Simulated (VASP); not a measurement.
## MnPd under changes of volume

One of the cells (15.343 Å³/atom); the others are scaled copies at fixed shape and fractional positions:

```
Pd Mn
1.0
     3.13072    0.00000    0.00000
     0.00000    3.13072    0.00000
     0.00000    0.00000    3.13072
Pd Mn
1 1
Direct
  0.50000 0.50000 0.50000
  0.00000 0.00000 0.00000
```

The cell comes from a database or a generator and needn't be the stable form of this composition.

| Item | Value |
| --- | --- |
| Program | VASP 6.6.1 |
| Functional | PBE |
| Potentials or basis | VASP PAW PBE potentials, release 64 (Pd, Mn_pv) |
| Cutoff | 520 eV |
| k mesh | 9 × 9 × 9 |
| Occupations | fermi-dirac, width 0.05 eV |
| Spin | collinear spin, ferromagnetic start |
| Starting moments | [0.0, 4.0] μB |

```csv
volume (Å³/atom),energy over the lowest point (meV/atom),pressure (GPa),moment (μB per cell)
14.139,31.74,11.1,4.31
14.440,?,?,?
14.741,4.26,4.0,4.33
15.343,0.00,-1.3,4.40
15.644,4.58,-3.5,4.44
15.944,12.88,-5.5,4.48
```

Question: What does the run at 14.440 Å³/atom give?

Answer: Energy over the lowest point 14.66 meV/atom; pressure 7.3 GPa; moment 4.32 μB per cell.

Worked out: A Birch-Murnaghan fit of order 3 (a polynomial in V^(-2/3)) to the other rows has its minimum at 15.17 Å³/atom with B0 = V·E''(V) = 125 GPa and B' = 6.5. It gives 14.66 meV/atom at 14.440 Å³/atom, against the run's 14.66, and -dE/dV = 7.2 GPa, against 7.3. A parabola through the other rows of the moment, of slope 0.0485 μB per Å³/atom there, gives 4.32 μB, against the run's 4.32.

Energies are extrapolated to zero smearing.

Time and hardware: 6 timed runs behind this (PBE equation of state; inputs of 2 atoms) took 24 to 30 s of wall time each (median 25 s), on one MPI rank of AMD EPYC 9R45 (Zen 5). Launch command: `mpirun -np 1 vasp_std > vasp.out`. The hosts were shared with other jobs, which can slow a run.
